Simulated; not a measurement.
Geometry optimisation: input, command and trajectory.

```yaml
crystal:
  lattice:
    - [3.3642273756, 0.0, 0.0]
    - [-1.6821136878, 2.9135063714, 0.0]
    - [0.0, 0.0, 3.4163186038]
  atoms:
    - { symbol: Hf, position: [0.0, 0.0, 0.0] }
    - { symbol: S, position: [0.6666666667, 0.3333333333, 0.5] }
basis:
  ecutwfc: 420
kpoints:
  mp_grid: { grid: [12, 12, 12] }
hamiltonian:
  xc: pbe
scf:
  occupations: { method: gaussian, width: 0.1 }
output:
  forces: true
  stress: true
  eigenvalues: true
relax:
  adjacent_minimum: "off"
  f_tol: 0.01
  max_steps: 30
  cell: { stress_tol: 0.1, fix: [volume] }
```

```bash
dft run input.yaml --threads 1 --pin off --max-ram 2560MiB --backend cpu --events-out ev --progress --plain --runs-dir out
```

Theory: DFT PBE, scalar-relativistic, plane waves, PAW.

The volume is held at 0.97 times that of the relaxed cell.

Of 4 frames 3 are shown, positions in Å and forces in eV/Å; the SCF threshold varies from step to step. Steps run on the plane waves of an earlier cell, with a Pulay correction in the pressure. The basis is chosen afresh for the last frame, the zero of the energies, and at times for earlier ones too; energy and pressure step there, also at an unchanged geometry.

```xyz
2
Lattice="3.3642 0.0000 0.0000 -1.6821 2.9135 0.0000 0.0000 0.0000 3.4163" Properties=species:S:1:pos:R:3:forces:R:3 pbc="T T T" step=1 free_energy_over_end_meV_per_atom=0.08 pressure_GPa=4.91
Hf    0.0000    0.0000    0.0000    0.0000    0.0000    0.0000
S     1.6821    0.9712    1.7082    0.0000    0.0000    0.0000
2
Lattice="3.3565 0.0000 0.0000 -1.6782 2.9068 0.0000 0.0000 0.0000 3.4322" Properties=species:S:1:pos:R:3:forces:R:3 pbc="T T T" step=2 free_energy_over_end_meV_per_atom=0.06 pressure_GPa=4.81
Hf    0.0000    0.0000    0.0000    0.0000    0.0000    0.0000
S     1.6782    0.9689    1.7161    0.0000    0.0000    0.0000
2
Lattice="3.3599 0.0000 0.0000 -1.6800 2.9098 0.0000 0.0000 0.0000 3.4251" Properties=species:S:1:pos:R:3:forces:R:3 pbc="T T T" step=4 free_energy_over_end_meV_per_atom=0.00 pressure_GPa=4.85
Hf    0.0000    0.0000    0.0000    0.0000    0.0000    0.0000
S     1.6800    0.9699    1.7125    0.0000    0.0000    0.0000
```

The run took 33 s on 1 thread of Intel(R) Xeon(R) Processor @ 2.70GHz, on a shared host, peak memory 0.43 GiB.

Spin–orbit coupling is left out, which can shift energies with elements as heavy as these.